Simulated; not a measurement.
## Notes on KNbO₃

```
Nb K O
1.0
    -2.84620    0.00000    2.85769
     0.00000   -3.96780    0.00000
     2.84620    0.00000    2.85769
Nb K O
1 1 3
Cartesian
  0.0000 0.0000 0.0000
  0.0000 -1.9839 2.9549
  0.0000 -1.9839 0.1200
  1.4459 0.0000 1.6289
  -1.4459 0.0000 1.6289
```

Single point with r2SCAN, no spin polarisation. Cutoff 500 eV, PAW datasets, 6×7×6 Γ-centred k mesh, fermi-dirac filling (width 0.1 eV).

**Question.** Which orbitals make up the band edges?

**Answer.** Within 0.7 eV of the edges, the states project mainly on O p (98 %) below the gap and on Nb d (83 %) and O p (15 %) above it.

**Question.** What is the band gap?

**Answer.** The gap is 2.52 eV, indirect (the least direct gap found is 3.43 eV).

**Question.** What do density and ELF say about some of the short contacts?

**Answer.** Nb–O at 1.86 Å: least valence density 1.17 e/Å³ and ELF 0.30 there. K–O at 2.79 Å: least valence density 0.10 e/Å³ and ELF 0.03 there, a closed-shell (ionic or weak) contact. These are pseudo-fields; inside the PAW spheres they differ from the all-electron ones.

**Question.** How is the charge shared?

**Answer.** Bader charges in e: K +0.84, Nb +2.86, O -1.25 to -1.22. In the mean Nb gives up most and O takes most.

**Question.** Which atom feels the largest force, and which way?

**Answer.** The largest is on O3: 0.50 eV/Å, components (0.00, 0.00, 0.50). It makes 93° with the line to a nearest neighbour, Nb1 at 1.99 Å.

Origin: a database entry at a rescaled volume.

Run time: the run behind this (5 atoms in its input) took 67 s on one thread (processor not recorded). The program was a development build.
